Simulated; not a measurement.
ZrB2:

```
CELL_PARAMETERS angstrom
3.17000 0.00000 0.00000
-1.58500 2.74530 0.00000
0.00000 0.00000 3.53300
ATOMIC_POSITIONS crystal
Zr 0.00000 0.00000 0.00000
B 0.66667 0.33333 0.50000
B 0.33333 0.66667 0.50000
```

Base run:

| Item | Value |
| --- | --- |
| Program | unnamed code |
| Functional | r2SCAN |
| Potentials or basis | all-electron LAPW, scalar-relativistic |
| Cutoff | 255 eV (chosen from the basis error) |
| Basis error allowed | 0.002 eV/atom |
| k mesh | 10 × 10 × 8 |
| Occupations | fermi-dirac, width 0.05 eV |
| Spin | no spin polarisation |

Its results: pressure 0.8 GPa.

Question: The run is repeated on the same cell with these changes: functional from r2SCAN to PBEsol. What comes out?

Answer: Pressure -4.1 GPa.

Run times: of two timed runs behind this (inputs of 3 atoms), the shorter took 2.6 s of wall time and the longer 2.9 s, on 2 threads of AMD EPYC 9R45 (Zen 5). The hosts were shared with other jobs. The program was a development build.
